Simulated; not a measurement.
Crystal: GdNi.

```
CELL_PARAMETERS angstrom
1.88900 -5.18250 0.00000
1.88900 5.18250 0.00000
0.00000 0.00000 4.22100
ATOMIC_POSITIONS crystal
Gd 0.14000 0.86000 0.75000
Gd 0.86000 0.14000 0.25000
Ni 0.42800 0.57200 0.75000
Ni 0.57200 0.42800 0.25000
```

- Program: an electronic-structure code
- Task: relaxation of cell and atoms
- Functional: RPBE
- Potentials or basis: built-in PAW
- Cutoff: 420 eV (not typed: the program's choice for these potentials)
- k mesh: 8 × 8 × 6
- Occupations: fermi-dirac, width 0.05 eV
- Spin: collinear spin, ferromagnetic start
- Starting moments: [7.0, 7.0, 1.0, 1.0] μB

At the start: volume 20.66 Å³/atom.

Question: Where does the relaxation end?

Answer: It ends after 6 steps and the volume is 21.48 Å³/atom (+4.0 %); space group Cmcm (No. 63, to 0.05 Å); moment 14.45 μB per cell.

Step by step:
| step | energy change (eV) | largest force (eV/Å) | volume (Å³) |
| --- | --- | --- | --- |
| 1 | 0.0000 | 0.0581 | 82.65 |
| 2 | -0.0028 | 0.2564 | 88.19 |
| 3 | -0.0255 | 0.0025 | 86.03 |
| 4 | -0.0258 | 0.0016 | 85.86 |
| 5 | -0.0262 | 0.0038 | 85.92 |
| 6 | -0.0270 | 0.0039 | 85.92 |

Final structure:
```
Gd Ni
1.0
     1.92129   -5.28632    0.00000
     1.92129    5.28632    0.00000
     0.00000    0.00000    4.22982
Gd Ni
2 2
Direct
  0.13851 0.86149 0.75000
  0.86149 0.13851 0.25000
  0.42911 0.57089 0.75000
  0.57089 0.42911 0.25000
```

Caveat: the plane-wave basis is chosen anew once the cell has moved, so the energies of steps on either side of that aren't comparable; without U or exact exchange the f levels are misplaced, which can close gaps and shift moments and volumes; the PAW data sets come from PBE, with cores solved anew for the run's functional, which leaves a small shift of forces and pressure.

Run time: the RPBE cell relaxation behind this (4 atoms in its input) took 90 s of wall time on 2 threads of Intel Xeon 6975P-C (Granite Rapids), with a peak memory of 0.87 GiB. Command: `dft run input.yaml --threads 2 --pin off --max-ram 5632MiB --backend cpu --events-out ev --progress --plain --runs-dir out`. The host was shared, and the program was a development build.
